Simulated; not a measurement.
Method: DFT PBE, scalar-relativistic, plane waves, PAW. Settings: cutoff 420 eV, Γ-centred meshes spaced at most about 0.3 Å⁻¹ (2π included), Gaussian smearing. No spin polarisation.

All energies are static (0 K, no zero-point motion).

Two forms of Bi2S3 were relaxed alike.

A.

```
CELL_PARAMETERS angstrom
3.58728 2.07112 3.41658
-3.58728 2.07112 3.41658
0.00000 -4.14224 3.41658
ATOMIC_POSITIONS crystal
Bi 0.32380 0.32380 0.32380
Bi 0.67620 0.67620 0.67620
S 0.50000 0.21579 0.78421
S 0.78421 0.50000 0.21579
S 0.21579 0.78421 0.50000
```

B.

```
CELL_PARAMETERS angstrom
11.83835 0.00000 0.00000
0.00000 4.01951 0.00000
0.00000 0.00000 11.18924
ATOMIC_POSITIONS crystal
Bi 0.02086 0.25000 0.32700
Bi 0.97914 0.75000 0.67300
Bi 0.47914 0.75000 0.82700
Bi 0.52086 0.25000 0.17300
Bi 0.15428 0.75000 0.03245
Bi 0.84572 0.25000 0.96755
Bi 0.34572 0.25000 0.53245
Bi 0.65428 0.75000 0.46755
S 0.45310 0.75000 0.37014
S 0.54690 0.25000 0.62986
S 0.04690 0.25000 0.87014
S 0.95310 0.75000 0.12986
S 0.12235 0.75000 0.44603
S 0.87765 0.25000 0.55397
S 0.37765 0.25000 0.94603
S 0.62235 0.75000 0.05397
S 0.71000 0.25000 0.30969
S 0.29000 0.75000 0.69030
S 0.79000 0.75000 0.80970
S 0.21000 0.25000 0.19031
```

Task: Which would you expect to be lower, and how large is the difference?

Result: B is lower, by 136 meV/atom. A has space group R32 (No. 155), 30.5 Å³/atom and a gap of 0.95 eV on its mesh; B has space group Pnma (No. 62), 26.6 Å³/atom and a gap of 1.38 eV. Counting S atoms around Bi (those within 1.25 times the shortest such distance or 1.15 times the sum of covalent radii; a plus sign parts nearer from farther groups; a slash parts the counts of unlike sites), A has Bi 3+3 and B has Bi 5/3+3. In A, Bi has 3 S at 2.72 Å and 3 S at 3.05 Å; around S lie 2 Bi at 2.72 Å, 2 Bi at 3.05 Å and 4 S at 3.47–3.53 Å. In B, Bi on its first site is surrounded by 3 S at 2.69–2.71 Å and 3 S at 3.05–3.09 Å; Bi on its second site is surrounded by 3 S at 2.62–2.76 Å and 2 S at 2.99 Å; S on its first site is surrounded by 1 Bi at 2.62 Å and 4 Bi at 2.99–3.09 Å; 2 more sites not described. Origin: A, invented; B, reached from a Materials Project cell.

Weakly bound directions are ill-defined at this level, which has no dispersion term (Pnma), and this can change margins and order among such cells. These runs have no spin–orbit coupling, which can matter for Bi. Kohn–Sham gaps at this level usually fall short of measured ones. The missing spin–orbit coupling can work the other way here. Cells relaxed within their symmetry can be saddle points.
